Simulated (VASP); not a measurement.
HgS: equation of state with PBEsol

HgS:

```
Hg S
1.0
     0.00000    2.79076    2.79076
     2.79076    0.00000    2.79076
     2.79076    2.79076    0.00000
Hg S
1 1
Cartesian
  0.0000 0.0000 0.0000
  2.7908 2.7908 2.7908
```

Measurements of this composition are mostly on another form, of space group No. 152.

- Program: VASP 6.6.1
- Task: equation of state
- Functional: PBEsol
- Potentials or basis: VASP PAW PBE potentials, release 64 (Hg, S)
- Cutoff: 520 eV
- k mesh: 8 × 8 × 8
- Occupations: fermi-dirac, width 0.05 eV
- Spin: no spin polarisation
- Ladder: free
- Further INCAR settings: ALGO = Normal; EDIFF = 1e-07; NBANDS = 16

```yaml
Equilibrium_volume: "20.40 Å³/atom (rough: see the caveat)"
Bulk_modulus: 82 GPa (rough)
```

Energy against volume, from the lowest point:
```csv
volume (Å³/atom),energy (meV/atom)
20.431,0.00
20.866,2.64
21.301,9.41
21.736,19.80
22.170,33.37
22.605,49.71
23.040,68.46
```

All runs of the series together: 67 s on 1 thread of Intel(R) Xeon(R) 6975P-C (Granite Rapids), on a shared host.

Caveat: the minimum lies near or beyond the end of the volumes run; the PAW data sets were made with another functional, which shifts forces and pressure a little. The run has no spin-orbit coupling, so splittings on Hg are missing.
